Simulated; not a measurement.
**Li2Se under changes of volume**

One of the cells (18.045 Å³/atom); the others are scaled copies at fixed shape and fractional positions:

```
Se Li
1.0
     0.00000    3.00250    3.00250
     3.00250    0.00000    3.00250
     3.00250    3.00250    0.00000
Se Li
1 2
Direct
  0.00000 0.00000 0.00000
  0.75000 0.75000 0.75000
  0.25000 0.25000 0.25000
```

```yaml
Program: an electronic-structure code
Functional: r2SCAN
Potentials_or_basis: all-electron LAPW, scalar-relativistic
Cutoff: 150 eV (chosen from the basis error)
Basis_error_allowed: 0.002 eV/atom
k_mesh: 8 × 8 × 8
Occupations: fermi-dirac, width 0.05 eV
Spin: no spin polarisation
```

```csv
volume (Å³/atom),energy over the lowest point (meV/atom),pressure (GPa),gap on the mesh (eV)
16.962,5.26,2.0,3.44
17.323,1.70,1.2,3.46
17.684,0.01,0.4,3.47
18.045,0.00,-0.3,3.49
18.406,1.52,-1.0,3.50
18.767,?,?,?
19.128,8.59,-2.1,3.52
```

Problem. What does the run at 18.767 Å³/atom give?

Solution. Energy over the lowest point 4.42 meV/atom; pressure -1.6 GPa; gap on the mesh 3.51 eV.

Worked out: A Birch-Murnaghan fit of order 3 (a polynomial in V^(-2/3)) to the other rows has its minimum at 17.86 Å³/atom with B0 = V·E''(V) = 35 GPa and B' = 3.9. It gives 4.43 meV/atom at 18.767 Å³/atom, against the run's 4.42, and -dE/dV = -1.6 GPa, against -1.6. A straight line through the other rows of the gap, of slope 0.665 eV per unit of ln V, gives 3.51 eV, against the run's 3.51.

Energies are extrapolated to zero smearing.

A mesh can miss the band edges. Spin-orbit coupling on Se is left out.

Timing: 7 timed runs behind this (r2SCAN single point; inputs of 3 atoms) took 2.7 to 2.9 s of wall time each (median 2.8 s), on 2 threads of Arm Neoverse V1. Launch command: `dft run input.yaml --threads 2 --pin off --max-ram 8192MiB --backend cpu --events-out ev --progress --plain --runs-dir out`. The hosts were shared, so the times are rough. The program was a development build.
